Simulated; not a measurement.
Single points with r2SCAN, PAW, spin-restricted, at the geometries given.

Task: Rank them by formation energy per atom at these unrelaxed geometries, against the elements' usual phases, most negative first.
A.
LiCd (500 eV, 11×11×11 mesh on the cell that ran, as a rule the primitive one, gaussian 0.0562 eV)
Space group Fm-3m (No. 225). a = 5.237 Å, b = 5.237 Å, c = 5.237 Å, α = 90.00°, β = 90.00°, γ = 90.00°
| atom | site | symmetry | x | y | z |
| --- | --- | --- | --- | --- | --- |
| Li | 4a | m-3m | 0.0000 | 0.0000 | 0.0000 |
| Cd | 4b | m-3m | 0.5000 | 0.0000 | 0.0000 |
B.
BaAlPH (500 eV, 9×9×7 mesh on the cell that ran, as a rule the primitive one, gaussian 0.0931 eV)
Space group P3m1 (No. 156). a = 4.349 Å, b = 4.349 Å, c = 5.221 Å, α = 90.00°, β = 90.00°, γ = 120.00°
```tsv
atom	site	symmetry	x	y	z
Ba	1a	3m.	0.0000	0.0000	0.0000
Al	1b	3m.	0.3333	0.6667	0.5395
P	1c	3m.	0.6667	0.3333	0.4551
H	1b	3m.	0.3333	0.6667	0.8703
```
C.
BaZnSbF (500 eV, 8×8×4 mesh on the cell that ran, as a rule the primitive one, fermi-dirac 0.1 eV)
```cif
data_structure
_symmetry_space_group_name_H-M 'P4/nmm:1'
_symmetry_Int_Tables_number 129
_cell_length_a 4.4358
_cell_length_b 4.4358
_cell_length_c 9.7733
_cell_angle_alpha 90.000
_cell_angle_beta 90.000
_cell_angle_gamma 90.000
_cell_volume 192.30
loop_
_atom_site_label
_atom_site_type_symbol
_atom_site_symmetry_multiplicity
_atom_site_Wyckoff_symbol
_atom_site_fract_x
_atom_site_fract_y
_atom_site_fract_z
_atom_site_occupancy
Ba1 Ba 2 c 0.00000 0.50000 0.35079 1
F1 F 2 b 0.50000 0.50000 0.50000 1
Zn1 Zn 2 a 0.50000 0.50000 0.00000 1
Sb1 Sb 2 c 0.50000 0.00000 0.16604 1
```

Result: C (-2.01 eV), B (-0.67 eV), A (0.09 eV).

Origins: BaZnSbF, a database entry at a rescaled volume; LiCd, a known structure type with other elements, at an estimated volume; BaAlPH, a known structure type with other elements, at an estimated volume.

Timing: 3 timed runs behind this (inputs of 2 to 8 atoms) needed 12 s to 2.7 min of wall time each, on one thread (processor not recorded). The program was a development build.
